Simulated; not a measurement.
A surface is cut from this relaxed crystal of HfS2:

```yaml
crystal:
  lattice:
    - [3.65141, 0.00000, 0.00000]
    - [-1.82571, 3.16222, 0.00000]
    - [0.00000, 0.00000, 6.85734]
  atoms:
    - { symbol: Hf, position: [0.00000, 0.00000, 0.00000] }
    - { symbol: S, position: [0.66667, 0.33333, 0.78901] }
    - { symbol: S, position: [0.33333, 0.66667, 0.21099] }
```

Miller indices refer to the conventional cell of P-3m1 (No. 164), a = 3.651 Å, b = 3.651 Å, c = 6.857 Å, α = 90.00°, β = 90.00°, γ = 120.00°. The bulk's gap is 1.25 eV.

Consider the (011) slab of 12 planes, 9.3 Å thick with 15 Å of vacuum as cut; outer planes S (top) and S (bottom), atoms at the bulk's places.

Method: DFT PBE, scalar-relativistic, plane waves, PAW. Settings: cutoff 420 eV, Γ-centred mesh 8×4×1 on the computed 12-atom cell, Gaussian smearing of 0.05 eV; no spin polarisation. A dipole correction removes the field between periodic images along c.

Task: Give the surface energy (mean of both faces).

Result: 0.72 J/m².

Task: Predict the gap of the slab on the mesh.

Result: 1.18 eV.

Task: Estimate the bulk valence band top under the vacuum level.

Result: 5.67 eV.

Task: Predict the bulk conduction band bottom under the vacuum level.

Result: 4.42 eV.

Spin-orbit coupling is left out, which matters for the bands of heavy elements.

Wall time of the runs, where recorded: PBE cell relaxation (3 atoms), 12 s; PBE single point (2 runs, 3 to 12 atoms), 14 s to 3.5 min each. They ran on one thread of various Intel Xeon processors. Each time covers all that its run computed. The hosts were shared with other jobs. The program was a development build.
